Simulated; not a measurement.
**Li2O with Cl replacing O: what each run costs**

Li2O with Cl replacing O, cell charge +1. Cell: 24 atoms, space group Fm-3m, a = 6.520 Å, b = 6.520 Å, c = 6.520 Å, α = 60.00°, β = 60.00°, γ = 60.00°.

All runs are DFT with the program on 1 thread of Intel Xeon 6975P-C (Granite Rapids) (x86_64; 16 cores open to the job, memory cap 3.0 GiB, no GPU), a shared host.

Task: Rank the runs by wall time, shortest first.
A. single point at relaxed positions, r2SCAN, 500 eV, 4×4×4 k-points, smearing 0.01 eV
B. relaxation of the ions, PBE, 420 eV, 4×4×4 k-points, smearing 0.01 eV
C. single point, PBE, 420 eV, 4×4×4 k-points, smearing 0.01 eV

Result: C (8.6 s, 0.56 GiB), A (16 s, 1 GiB), B (23 s, 0.57 GiB).
